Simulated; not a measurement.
**MgTe (Fm-3m), zone-centre modes**

Theory: DFT PBE, scalar-relativistic, plane waves, PAW. The runs took a 420 eV cutoff, a Γ-centred 10×10×10 mesh and Gaussian smearing (0.05 eV). No spin polarisation.

The undisturbed cell (relaxed at this level; this rock-salt form isn't the usual structure):

```xyz
2
Lattice="0.0000 2.9876 2.9876 2.9876 0.0000 2.9876 2.9876 2.9876 0.0000" Properties=species:S:1:pos:R:3 pbc="T T T"
Mg    0.0000    0.0000    0.0000
Te    2.9876    2.9876    2.9876
```

Harmonic modes by finite displacements of 0.02 Å, without the LO–TO term.

Q: At this geometry, is the structure stable against these modes?

A: Yes: no mode is imaginary beyond 10 cm⁻¹, and only the three translations lie near zero.

Q: List the wavenumbers in cm⁻¹.

A: 0, 0, 0, 139, 139, 139.

Cost: 1 run of about 0.32 core-minutes, on Arm Neoverse V1 (shared hosts).